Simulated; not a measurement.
**LiTi₃NbP₆O₂₄: Quadrupolar parameters**

The cell is a Materials Project structure (computed, not necessarily an observed phase).

```yaml
crystal:
  lattice:
    - [4.33436, 2.50244, 7.32687]
    - [-4.33436, 2.50244, 7.32687]
    - [0.00000, -5.00489, 7.32687]
  atoms:
    - { symbol: Li, position: [0.99463, 0.99463, 0.99463] }
    - { symbol: Ti, position: [0.85478, 0.85478, 0.85478] }
    - { symbol: Ti, position: [0.63970, 0.63970, 0.63970] }
    - { symbol: Ti, position: [0.35967, 0.35967, 0.35967] }
    - { symbol: Nb, position: [0.14381, 0.14381, 0.14381] }
    - { symbol: P, position: [0.24938, 0.54332, 0.96542] }
    - { symbol: P, position: [0.96542, 0.24938, 0.54332] }
    - { symbol: P, position: [0.54332, 0.96542, 0.24938] }
    - { symbol: P, position: [0.46759, 0.03259, 0.74506] }
    - { symbol: P, position: [0.03259, 0.74506, 0.46759] }
    - { symbol: P, position: [0.74506, 0.46759, 0.03259] }
    - { symbol: O, position: [0.71889, 0.49673, 0.86133] }
    - { symbol: O, position: [0.49673, 0.86133, 0.71889] }
    - { symbol: O, position: [0.07649, 0.72390, 0.93936] }
    - { symbol: O, position: [0.86133, 0.71889, 0.49673] }
    - { symbol: O, position: [0.42195, 0.56405, 0.78597] }
    - { symbol: O, position: [0.21375, 0.37185, 0.99665] }
    - { symbol: O, position: [0.93936, 0.07649, 0.72390] }
    - { symbol: O, position: [0.78597, 0.42195, 0.56405] }
    - { symbol: O, position: [0.56405, 0.78597, 0.42195] }
    - { symbol: O, position: [0.63304, 0.00205, 0.78548] }
    - { symbol: O, position: [0.28220, 0.06023, 0.91921] }
    - { symbol: O, position: [0.00205, 0.78548, 0.63304] }
    - { symbol: O, position: [0.99665, 0.21375, 0.37185] }
    - { symbol: O, position: [0.72390, 0.93936, 0.07649] }
    - { symbol: O, position: [0.37185, 0.99665, 0.21375] }
    - { symbol: O, position: [0.43919, 0.21294, 0.57617] }
    - { symbol: O, position: [0.21294, 0.57617, 0.43919] }
    - { symbol: O, position: [0.06023, 0.91921, 0.28220] }
    - { symbol: O, position: [0.78548, 0.63304, 0.00205] }
    - { symbol: O, position: [0.57617, 0.43919, 0.21294] }
    - { symbol: O, position: [0.13792, 0.27985, 0.50487] }
    - { symbol: O, position: [0.91921, 0.28220, 0.06023] }
    - { symbol: O, position: [0.50487, 0.13792, 0.27985] }
    - { symbol: O, position: [0.27985, 0.50487, 0.13792] }
```

Atoms are numbered from 1 in the order listed; like atoms form one site, named after its first atom.

All values are calculated (DFT, r2SCAN, plane waves and PAW, scalar-relativistic, 500 eV cutoff, Γ-centred 3×3×3 k-points, Fermi–Dirac smearing 0.02 eV), not measured.

V_zz is the principal component of the electric field gradient with the largest magnitude, η = (V_xx − V_yy)/V_zz and C_Q = eQV_zz/h. Directions are in the Cartesian axes of the cell vectors above, for the atom listed; none is given where the gradient is under 0.02 or η is above 0.95.

**Question.** What field gradients does the calculation give at each kind of site?

**Answer.** 

| site | first atom | first shell | V_zz (10²¹ V/m²) | η | direction of V_zz (x, y, z) |
| --- | --- | --- | --- | --- | --- |
| Li | 1 | 6 O at 2.36–2.58 Å | -0.049 | 0.00 | 0.00 0.00 1.00 |
| Ti2 | 2 | 6 O at 1.92–2.01 Å | -0.29 | 0.00 | 0.00 0.00 1.00 |
| Ti3 | 3 | 6 O at 1.92–1.97 Å | 0.85 | 0.00 | 0.00 0.00 1.00 |
| Ti4 | 4 | 6 O at 1.93–1.97 Å | 0.82 | 0.00 | 0.00 0.00 1.00 |
| Nb | 5 | 6 O at 1.97–2.02 Å | -0.023 | 0.00 | 0.00 0.00 1.00 |
| P6 | 6 | 4 O at 1.52–1.57 Å | 2.32 | 0.23 | -0.43 0.31 0.85 |
| P9 | 9 | 4 O at 1.52–1.57 Å | 1.87 | 0.71 | 0.58 0.80 0.18 |
| O12 | 12 | 1 P at 1.52 Å, 1 Ti at 1.97 Å, angle 157° | 10.09 | 0.07 | 0.22 -0.60 0.77 |
| O14 | 14 | 1 P at 1.55 Å, 1 Ti at 2.01 Å, angle 145°; also 1 Li at 2.36 Å | 9.97 | 0.35 | 0.98 -0.10 0.16 |
| O16 | 16 | 1 P at 1.53 Å, 1 Ti at 1.92 Å, angle 150° | 9.86 | 0.11 | 0.42 0.89 0.18 |
| O17 | 17 | 1 P at 1.57 Å, 1 Nb at 1.97 Å, angle 156° | 9.73 | 0.01 | -0.39 0.50 0.77 |
| O21 | 21 | 1 P at 1.55 Å, 1 Ti at 1.92 Å, angle 155° | 10.10 | 0.02 | 0.62 0.07 0.78 |
| O22 | 22 | 1 P at 1.57 Å, 1 Nb at 2.02 Å, angle 146°; also 1 Li at 2.58 Å | 9.71 | 0.25 | 0.58 0.80 -0.14 |
| O27 | 27 | 1 P at 1.53 Å, 1 Ti at 1.93 Å, angle 150° | 9.84 | 0.07 | -0.59 0.78 -0.20 |
| O32 | 32 | 1 P at 1.52 Å, 1 Ti at 1.97 Å, angle 159° | 10.11 | 0.09 | 0.40 0.53 0.75 |

An axis of threefold or higher order runs through Li, Ti2, Ti3, Ti4 and Nb, so V_zz lies along it and η is zero. At O12, O14, O16, O17, O21 and O22 and others V_zz points along the shorter of its two bonds, to P (within 7°) in each case.

At this cell the r2SCAN pressure is -5 GPa, so with r2SCAN the cell would shrink if it were relaxed. The entry's cell may itself be off. The largest force is 0.5 eV/Å, so the atoms aren't at the calculated equilibrium and relaxing them would move these values. Without spin–orbit coupling (the program notes it for Nb) the gradients can shift by some per cent, and by up to a factor of two, as the program warns.

Hardware: 1 thread of Arm Neoverse V2 (aarch64; 8 cores open to the job, memory cap 2.5 GiB, no GPU), a shared host with a load of 0.4 a core. Wall time 3.1 min, CPU time 3.1 min, peak memory 2.4 GiB.
